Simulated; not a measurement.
## Convergence of Ge2TeSe with the k-point mesh

The calculation used DFT PBE, scalar-relativistic, plane waves, PAW.

```
Ge Te Se
1.0
     2.06036    1.18955    6.72344
    -2.06036    1.18955    6.72344
     0.00000   -2.37910    6.72344
Ge Te Se
2 1 1
Direct
  0.75485 0.75485 0.75485
  0.24515 0.24515 0.24515
  0.00000 0.00000 0.00000
  0.50000 0.50000 0.50000
```

- plane-wave cutoff: 420 eV
- occupation rule: Gaussian smearing, 0.01 eV
- spin treatment: unpolarised

The atoms are held and the k-point mesh is swept. Energies are extrapolated to zero smearing and count from the reference run, 15×15×15. The cell isn't necessarily relaxed at this level. The meshes are Γ-centred. Spin–orbit coupling is left out. Pressure is positive in compression.

```
    mesh  ΔE (meV/atom) P (GPa) largest change of a force component (eV/Å) gap on mesh (eV) irreducible points
   3×3×3           8.91     0.60                                       0.019             0.357                   6
   6×6×6              ?        ?                                           ?                 ?                   ?
   9×9×9           0.03     0.33                                       0.006             0.347                  85
12×12×12           0.08     0.33                                       0.001             0.272                 189
15×15×15           0.00     0.32                                       0.000             0.344                 344
```

Question: Fill in the withheld rows.

Answer: The withheld rows:

```json
{"mesh": "6×6×6", "ΔE (meV/atom)": "1.10", "P (GPa)": "0.43", "largest change of a force component (eV/Å)": "0.005", "gap on mesh (eV)": "0.272", "irreducible points": "32"}
```

Time and hardware: 5 timed runs behind this (PBE single point; inputs of 4 atoms) took 1.2 to 25 s of wall time each (median 6.6 s), on 2 threads (processor not recorded). The program was a development build.
